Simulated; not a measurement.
input.yaml

```yaml
crystal:
  lattice:
    - [4.0551031044, 0.0, 0.0]
    - [-2.0275515522, 3.5118223034, 0.0]
    - [0.0, 0.0, 4.8595960015]
  atoms:
    - { symbol: Mg, position: [0.66666667, 0.33333333, 0.75] }
    - { symbol: Mg, position: [0.33333333, 0.66666667, 0.25] }
    - { symbol: Te, position: [0.66666667, 0.33333333, 0.25] }
    - { symbol: Te, position: [0.33333333, 0.66666667, 0.75] }
basis:
  ecutwfc: 420
kpoints:
  mp_grid: { grid: [12, 12, 10] }
hamiltonian:
  xc: pbe
scf:
  occupations: { method: gaussian, width: 0.1 }
output:
  forces: true
  stress: true
  eigenvalues: true
```

Run as
```bash
dft run input.yaml --threads 1 --pin off --max-ram 1331MiB --backend cpu --events-out ev --progress --plain --runs-dir out
```

These are results of an electronic-structure code, DFT PBE, scalar-relativistic, plane waves, PAW, not measurements.

Part of what the program printed, abridged:

```
Pseudopotentials: kind: paw
Pseudopotential: Mg, paw, valence charge 10, recommended cutoff 420 eV (normal)
Pseudopotential: Te, paw, valence charge 16, recommended cutoff 420 eV (normal)
Functional definition: PBE
Crystal: 4 atoms, lattice volume = 69.205 Å³
Basis set: ecut = 420 eV, 1361 PW (Γ), exchange–correlation on 60×60×72 points (8 copies of the dense FFT grid, shifted against one another)
Bands: 32, of which v1, the nominal top of the filled ones, is band 26 counted from 1 (25 counted from 0)
Symmetry: 24 space group operations
Space group: P63/mmc (ITA 194), of the structure as read, at distance tolerance 4.1e-5 Å
k-points: 114 of 1440
Initial density: superposition of atomic densities (neutral atoms: chi_scale 0, normalization atom), corrected by the library's trained network
Initial wavefunctions: pseudopotential atomic-orbital guess
Functional: x = pbe(κ = 0.804, μ = 0.21951497), c = pbe(β = 0.06672455)
SCF iter   1: F=—  HF=-17801.662844 eV  |F-HF|=—  |Δ(HF+E_count)|=         —  Δρ=3.24e-3  dr2=7.70e-3  ethr=1.77e-3  ⟨swp⟩=7.6  Hψ=17739  notcnv=0
SCF iter   2: F=—  HF=-17801.661507 eV  |F-HF|=—  |Δ(HF+E_count)|=   1.34e-3  Δρ=2.09e-3  dr2=3.26e-3  ethr=1.48e-5  ⟨swp⟩=2.0  Hψ=5912  notcnv=0
SCF iter   3: F=—  HF=-17801.660905 eV  |F-HF|=—  |Δ(HF+E_count)|=   6.02e-4  Δρ=5.21e-4  dr2=2.05e-4  ethr=6.27e-6  ⟨swp⟩=2.0  Hψ=4385  notcnv=0
SCF iter   4: F=—  HF=-17801.660818 eV  |F-HF|=—  |Δ(HF+E_count)|=   8.72e-5  Δρ=2.59e-4  dr2=4.99e-5  ethr=3.95e-7  ⟨swp⟩=2.9  Hψ=6319  notcnv=0
SCF iter   5: F=—  HF=-17801.660775 eV  |F-HF|=—  |Δ(HF+E_count)|=   4.29e-5  Δρ=7.93e-5  dr2=3.50e-6  ethr=9.59e-8  ⟨swp⟩=2.0  Hψ=6437  notcnv=0
SCF iter   6: F=—  HF=-17801.660774 eV  |F-HF|=—  |Δ(HF+E_count)|=   3.84e-7  Δρ=2.97e-5  dr2=7.43e-7  ethr=6.73e-9  ⟨swp⟩=2.0  Hψ=6418  notcnv=0
SCF iter   7: F=—  HF=-17801.660774 eV  |F-HF|=—  |Δ(HF+E_count)|=   4.38e-8  Δρ=1.21e-5  dr2=1.79e-7  ethr=1.43e-9  ⟨swp⟩=2.0  Hψ=6397  notcnv=0
SCF iter   8: F=-17801.660774 eV  HF=-17801.660774 eV  |F-HF|=7.49e-10  |Δ(HF+E_count)|=   9.15e-8  Δρ=3.12e-6  dr2=6.35e-9  ethr=1.92e-10  ⟨swp⟩=9.1  Hψ=16408  notcnv=0
SCF 1 converged in 8 iterations: F = -17801.660774 eV  dr2 = 6.35e-9
SCF converged after 8 iterations
Free energy (F): -17801.660774 eV
Harris-Foulkes:  -17801.660774 eV  (|F-HF|=7.49e-10)
Internal energy: -17801.660646 eV  (E = F + TS)
E sigma→0 (E₀):  -17801.660710 eV
Entropy (-TS):   -0.000129 eV (-0.032 meV/atom)
Fermi energy:    14.968364 eV
--- Per-component energies (eV) ---
  E_band       = -906.186780
  E_kinetic    = 549.127169
  E_local      = -4974.293803  (includes V_loc(G=0)·N_el)
  E_nonlocal   = -425.031607
  E_hartree    = 2527.491712
  E_xc         = -323.488013
  E_vxc        = -305.735065  (∫ρ·V_xc dr)
  E_paw        = -9905.086749  (= ΣΔE_a)
  E_vpaw       = -805.234583  (= ΣTr[D̂ρ^β])
  E_aug_tail   = -0.000315  (compensation charges beyond the density's cutoff)
  E_ewald      = -5250.379039
  E_smearing   = -0.000129  (= −TS)
--- Forces (eV/Å), atoms counted from 1 ---
  atom   1  Mg     0.00000000     0.00000000     0.00000000
  atom   2  Mg     0.00000000     0.00000000     0.00000000
  atom   3  Te     0.00000000     0.00000000     0.00000000
  atom   4  Te     0.00000000     0.00000000     0.00000000
--- Stress (GPa, compression-positive) ---
       76.080582       0.000000       0.000000
        0.000000      76.080582       0.000000
        0.000000       0.000000      92.457830
  P = ⅓ Tr σ = 81.5397 GPa (815.397 kbar)
--- Band table (eV; the first three rows and the last of 114) ---
  k-point 0: bands = ["-61.7861", "-61.7845", "-28.5732", "-28.5732", "-28.5658", "-28.5658", "-28.5534", "-28.5341", "-22.4673", "-22.4560", "-22.4261", "-22.4261", "-22.4251", "-22.4251", "-22.4129", "-22.4129", "-22.3734", "-22.3734", "-0.6780", "3.4868", "7.2173", "10.5508", "10.5508", "12.9776", "12.9776", "14.9874", "15.6758", "18.2471", "18.3574", "18.3574", "19.5179", "19.5179"]
  k-point 1: bands = ["-61.7861", "-61.7845", "-28.5731", "-28.5731", "-28.5660", "-28.5660", "-28.5538", "-28.5353", "-22.4658", "-22.4551", "-22.4264", "-22.4264", "-22.4261", "-22.4261", "-22.4109", "-22.4109", "-22.3741", "-22.3741", "-0.6175", "3.2470", "7.5107", "10.5987", "10.5987", "12.9120", "12.9120", "14.7440", "15.7810", "18.0287", "18.0287", "18.3233", "20.0716", "20.0716"]
  k-point 2: bands = ["-61.7859", "-61.7846", "-28.5726", "-28.5726", "-28.5666", "-28.5666", "-28.5544", "-28.5388", "-22.4617", "-22.4525", "-22.4279", "-22.4279", "-22.4271", "-22.4271", "-22.4062", "-22.4062", "-22.3759", "-22.3759", "-0.4372", "2.6872", "8.2301", "10.7408", "10.7408", "12.7176", "12.7176", "14.1066", "16.0935", "17.6459", "17.6459", "18.4992", "19.7327", "19.7327"]
  k-point 113: bands = ["-61.7851", "-61.7851", "-28.5694", "-28.5694", "-28.5658", "-28.5658", "-28.5513", "-28.5513", "-22.4418", "-22.4418", "-22.4374", "-22.4374", "-22.4339", "-22.4339", "-22.3931", "-22.3931", "-22.3908", "-22.3908", "2.0731", "2.0731", "6.9975", "6.9975", "8.9837", "8.9837", "14.3412", "14.3412", "19.5258", "19.5258", "20.0568", "20.0568", "20.9711", "20.9711"]
```

Self-consistency was reached.

Time and hardware: the PBE single point behind this (4 atoms in its input) needed 26 s (wall time) on one thread (processor not recorded). The program was a development build.
